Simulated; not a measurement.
# CaTiF6 (P1): reference runs

Reference runs on CaTiF6: the cell as given.

All numbers are computed with an electronic-structure code; they aren't measurements. Logs are shortened: lines on timing, memory, paths and dates and some standing lists are left out, and cuts for length are marked.

## (1) The cell of the first run

The typed cell holds 8 atoms: a = 5.771 Å, b = 5.771 Å, c = 5.771 Å, α = 60.00°, β = 60.00°, γ = 60.00°.

## (2) Single point, PBE (all atoms moved at random, sigma 0.4 Å a component)

input.yaml

```yaml
crystal:
  lattice:
    - [2.88549944, 1.66594388, 4.712]
    - [-2.88549944, 1.66594388, 4.712]
    - [0.0, -3.33188775, 4.712]
  atoms:
    - { symbol: Ca, position: [0.60526848, 0.56690596, 0.48923898] }
    - { symbol: Ti, position: [0.99598935, 0.07416856, 0.92608673] }
    - { symbol: F, position: [0.20076344, 0.68265409, 0.20573287] }
    - { symbol: F, position: [0.14871439, 0.25852918, 0.83804276] }
    - { symbol: F, position: [0.78980635, 0.17381049, 0.21755535] }
    - { symbol: F, position: [0.83502741, 0.31321747, 0.71586436] }
    - { symbol: F, position: [0.18626246, 0.6828931, 0.8347162] }
    - { symbol: F, position: [0.73816813, 0.74782116, 0.27276274] }
hamiltonian:
  xc: pbe
  pseudopotentials: { kind: paw }
kpoints:
  mp_grid: { grid: [6, 6, 6] }
scf:
  occupations: { method: fermi_dirac, width: 0.05 }
output:
  forces: true
  stress: true
  eigenvalues: true
```

Potentials or basis: built-in PAW.

On the command line:

```console
dft run input.yaml --threads 4 --pin off --max-ram 11264MiB --backend cpu --events-out ev --progress --plain --runs-dir out
```

What it wrote:

```text
Warning: RAYON_NUM_THREADS=4 ignored (pool sized by the plan → 4); use --threads N
Engine: dft, aarch64-unknown-linux-gnu
Pseudopotentials: kind: paw
Pseudopotential: Ca, paw, valence charge 10, recommended cutoff 420 eV (normal), Ca.paw
Pseudopotential: Ti, paw, valence charge 12, recommended cutoff 420 eV (normal), Ti.paw
Pseudopotential: F, paw, valence charge 7, recommended cutoff 420 eV (normal), F.paw
Functional definition: PBE
  parameter kappa = 0.804
  parameter beta = 0.06672455060314922
  exchange = pbe_x(kappa = kappa, mu = beta*pi^2/3)
  correlation = pbe_c(beta = beta)
Crystal: 8 atoms, lattice volume = 135.906 Å³
Basis set: ecut = 420 eV, 2685 PW (Γ), exchange–correlation on 80×80×80 points (8 copies of the dense FFT grid, shifted against one another)
Bands: 40, of which v1, the nominal top of the filled ones, is band 32 counted from 1 (31 counted from 0)
Symmetry: 1 space group operations
Space group: P1 (ITA 1), of the structure as read, at distance tolerance 5.1e-5 Å
k-points: 112 of 216 (time reversal used)
Non-local potential: Ca, projectors of the file, l = 0: 3, l = 1: 2, l = 2: 2
Non-local potential: Ti, projectors of the file, l = 0: 3, l = 1: 2, l = 2: 3, l = 3: 1
Non-local potential: F, projectors of the file, l = 0: 2, l = 1: 2, l = 2: 1
PAW form: soft (Blöchl's): semilocal exchange-correlation on the pseudo side does not see the compensation charge
PAW one-centre angular grid: Ca, 110 points (default); XC on 64 Gauss nodes
PAW one-centre angular grid: Ti, 590 points (default); XC on 64 Gauss nodes
PAW one-centre angular grid: F, 110 points (default); XC on 64 Gauss nodes
Initial density: superposition of atomic densities (neutral atoms: chi_scale 0, normalization atom), corrected by the library's trained network
Initial wavefunctions: pseudopotential atomic-orbital guess
Functional: x = pbe(κ = 0.804, μ = 0.2195149727645171), c = pbe(β = 0.06672455060314922)
SCF iter   1: F=—  HF=-9160.718985 eV  |F-HF|=—  |Δ(HF+E_count)|=         —  Δρ=2.58e-2  dr2=7.90e-1  ethr=1.77e-3  ⟨swp⟩=7.8  Hψ=22709  notcnv=0  defer=3
preconditioner: auto → Resta (q_TF=auto, 2.406 Å⁻¹)  ε∞=3.2  [insulator: Δε(μ)=3.086 eV  Ē_g=15.634 eV  σ=0.050 eV  W_gap=1.00  n_scr=26 (ndim 8)  ℏωp=23.4 eV  f_vac=0.351  D(μ)=0.00/eV (n_scr^D=0)  ε∞_Penn≈3.2  vacuum switching on, ρ_ref=1.8e-2 e/Å³]
SCF iter   2: F=—  HF=-9160.538377 eV  |F-HF|=—  |Δ(HF+E_count)|=   1.81e-1  Δρ=1.13e-2  dr2=1.13e-1  ethr=1.23e-3  ⟨swp⟩=3.0  Hψ=8399  notcnv=0  defer=393
SCF iter   3: F=—  HF=-9160.537872 eV  |F-HF|=—  |Δ(HF+E_count)|=   5.05e-4  Δρ=5.37e-3  dr2=3.36e-2  ethr=1.77e-4  ⟨swp⟩=2.2  Hψ=7407  notcnv=0  defer=281
automatic band count: iteration 3 solves 39 bands in place of 40: the levels show a gap, and the empty bands left out lie too high to hold charge; the band table lists the bands solved (type scf.n_extra_bands for more)
SCF iter   4: F=—  HF=-9160.540408 eV  |F-HF|=—  |Δ(HF+E_count)|=   2.54e-3  Δρ=1.82e-3  dr2=4.51e-3  ethr=5.25e-5  ⟨swp⟩=2.1  Hψ=7196  notcnv=0  defer=287
SCF iter   5: F=—  HF=-9160.540402 eV  |F-HF|=—  |Δ(HF+E_count)|=   6.10e-6  Δρ=9.39e-4  dr2=7.55e-4  ethr=7.04e-6  ⟨swp⟩=2.0  Hψ=6686  notcnv=0  defer=294
SCF iter   6: F=—  HF=-9160.540346 eV  |F-HF|=—  |Δ(HF+E_count)|=   5.67e-5  Δρ=2.58e-4  dr2=5.17e-5  ethr=1.18e-6  ⟨swp⟩=2.1  Hψ=6424  notcnv=0  defer=294
SCF iter   7: F=—  HF=-9160.540381 eV  |F-HF|=—  |Δ(HF+E_count)|=   3.52e-5  Δρ=1.19e-4  dr2=1.26e-5  ethr=8.08e-8  ⟨swp⟩=2.0  Hψ=6843  notcnv=0  defer=294
SCF iter   8: F=—  HF=-9160.540381 eV  |F-HF|=—  |Δ(HF+E_count)|=   1.08e-7  Δρ=2.66e-5  dr2=6.75e-7  ethr=1.97e-8  ⟨swp⟩=2.0  Hψ=6538  notcnv=0  defer=294
SCF iter   9: F=-9160.540381 eV  HF=-9160.540381 eV  |F-HF|=3.16e-8  |Δ(HF+E_count)|=   3.11e-7  Δρ=9.67e-6  dr2=9.07e-8  ethr=1.56e-10  ⟨swp⟩=11.8  Hψ=19619  notcnv=0
SCF 1 converged in 9 iterations: F = -9160.540381 eV  dr2 = 9.07e-8
SCF converged after 9 iterations
Free energy (F): -9160.540381 eV
Harris-Foulkes:  -9160.540381 eV  (|F-HF|=3.16e-8)
Internal energy: -9160.540381 eV  (E = F + TS)
E sigma→0 (E₀):  -9160.540381 eV
Fermi energy:    3.708237 eV
--- Per-component energies (eV) ---
  E_band       = -804.913782
  E_kinetic    = 1838.772598
  E_local      = -7845.102451  (includes V_loc(G=0)·N_el)
  E_nonlocal   = 518.952270
  E_hartree    = 3119.585179
  E_xc         = -721.217267
  E_vxc        = -917.148073  (∫ρ·V_xc dr)
  E_paw        = -3116.507885  (= ΣΔE_a)
  E_vpaw       = -639.573570  (= ΣTr[D̂ρ^β])
  E_aug_tail   = 0.012656  (compensation charges beyond the density's cutoff)
  E_ewald      = -2955.035482
  E_smearing   = -0.000000  (= −TS)
  E_closure    = -0.000000  (closes the sum)
  Σ components = -9160.540381   (vs F -9160.540381, Δ=0.00e0)
--- Forces (eV/Å), atoms counted from 1 ---
  atom   1  Ca     0.36222275   -39.14816565   -19.83791402
  atom   2  Ti    14.78998619   -16.46063819    -9.85318053
  atom   3  F     -0.43341315     0.23173237     2.17951628
  atom   4  F      1.14399590    11.53841937    15.17855639
  atom   5  F     -2.81451943    -3.53440367     1.86485250
  atom   6  F     -5.21167533     3.96727738    -4.02828750
  atom   7  F     -2.06674453     1.91491256    -0.19607706
  atom   8  F     -5.76980671    41.49083664    14.69263727
  max |Σ_I F_I| component: 1.03e-4 eV/Å
--- Stress (GPa, compression-positive) ---
       21.744186     -14.543190      11.162088
      -14.543193      88.477567      25.185188
       11.162087      25.185189      43.325323
  P = ⅓ Tr σ = 51.1824 GPa (511.824 kbar)
--- Band table (eV; the first three rows and the last of 112) ---
  k-point 0: bands = ["-55.5714", "-36.7148", "-33.6527", "-32.7512", "-31.8057", "-24.9555", "-22.6446", "-21.4628", "-20.6433", "-18.5826", "-17.1775", "-15.6596", "-15.5975", "-13.5888", "-6.3479", "-5.6680", "-5.5250", "-5.1920", "-4.5964", "-4.0010", "-3.7566", "-3.3227", "-3.0001", "-2.2247", "-1.8035", "-0.9783", "-0.2568", "-0.1617", "0.5936", "0.9363", "1.4705", "2.3405", "5.0764", "5.5721", "5.7641", "6.2362", "7.6238", "8.3780", "9.6194"]
  k-point 1: bands = ["-55.5714", "-36.7149", "-33.6528", "-32.7504", "-31.8058", "-24.9622", "-22.6371", "-21.4608", "-20.6437", "-18.5770", "-17.1835", "-15.6605", "-15.5927", "-13.5997", "-6.3351", "-5.6575", "-5.5179", "-5.1935", "-4.5922", "-4.0315", "-3.7788", "-3.3612", "-2.9866", "-2.2203", "-1.8137", "-0.9054", "-0.2562", "-0.1157", "0.5347", "0.9367", "1.4644", "2.2771", "5.1054", "5.5904", "5.7766", "6.4045", "7.6162", "8.4409", "9.6563"]
  k-point 2: bands = ["-55.5714", "-36.7151", "-33.6532", "-32.7489", "-31.8060", "-24.9755", "-22.6223", "-21.4566", "-20.6444", "-18.5657", "-17.1958", "-15.6625", "-15.5827", "-13.6216", "-6.3064", "-5.6365", "-5.5038", "-5.2028", "-4.5785", "-4.0883", "-3.8311", "-3.4326", "-2.9597", "-2.2116", "-1.8321", "-0.7463", "-0.2526", "-0.0259", "0.4059", "0.9316", "1.4542", "2.1503", "5.1469", "5.6294", "5.7808", "6.8665", "7.6546", "8.5545", "9.4057"]
  k-point 111: bands = ["-55.5714", "-36.7147", "-33.6529", "-32.7512", "-31.8058", "-24.9566", "-22.6484", "-21.4463", "-20.6413", "-18.5944", "-17.1786", "-15.6630", "-15.5941", "-13.5995", "-6.3171", "-5.6330", "-5.5469", "-5.1753", "-4.6111", "-4.0368", "-3.8214", "-3.3289", "-2.8597", "-2.2614", "-1.8370", "-1.0766", "-0.1479", "-0.0891", "0.6331", "0.8987", "1.4849", "2.0757", "5.1612", "5.5217", "5.7572", "6.8829", "8.0492", "8.5633", "9.1951"]
```

It took 12 s on 4 threads of Arm Neoverse V2, shared host; peak memory 0.7 GiB.

What came out:

| Property | Result |
| --- | --- |
| Free energy | -9160.5404 eV |
| Pressure | 51.2 GPa |
| Largest force | 44.392 eV/Å |
| Band gap on the k mesh | 2.73 eV, indirect (least direct gap 2.74 eV) |

Forces in eV/Å, atoms in the order of the input:
```
Ca    0.362 -39.148 -19.838
Ti   14.790 -16.461  -9.853
F    -0.433   0.232   2.180
F     1.144  11.538  15.179
F    -2.815  -3.534   1.865
F    -5.212   3.967  -4.028
F    -2.067   1.915  -0.196
F    -5.770  41.491  14.693
```

Levels at points of the mesh, in eV from the valence-band top:
```csv
k point,band 28,band 29,band 30,band 31,band 32,band 33,band 34,band 35,band 36,band 37
"(0.00, 0.00, 0.00)",-2.51,-1.75,-1.41,-0.88,-0.01,2.73,3.23,3.42,3.89,5.28
"(0.00, 0.00, -0.50)",-2.32,-2.01,-1.42,-0.90,-0.26,2.82,3.31,3.43,4.81,5.50
"(0.00, -0.50, 0.00)",-2.47,-1.71,-1.50,-0.92,-0.01,2.81,3.30,3.35,4.37,5.93
"(0.00, -0.50, -0.50)",-2.31,-2.02,-1.44,-0.92,-0.28,2.83,3.19,3.39,4.70,5.88
"(-0.50, 0.00, 0.00)",-2.40,-2.03,-1.43,-0.89,-0.01,2.76,3.22,3.40,4.74,5.49
"(-0.50, 0.00, -0.50)",-2.46,-1.76,-1.49,-0.90,-0.26,2.82,3.30,3.46,4.48,5.74
"(-0.50, -0.50, 0.00)",-2.33,-2.02,-1.41,-0.85,0.00,2.81,3.27,3.36,4.62,5.96
"(-0.50, -0.50, -0.50)",-2.44,-1.71,-1.45,-0.86,-0.27,2.82,3.18,3.41,4.54,5.70
```

Caveat: the pressure on the cell as given is tens of GPa; the pressure holds a Pulay correction of +0.5 GPa for the finite cutoff; forces of over 1 eV/Å show positions far from the minimum, so gaps and moduli don't describe the material at rest.
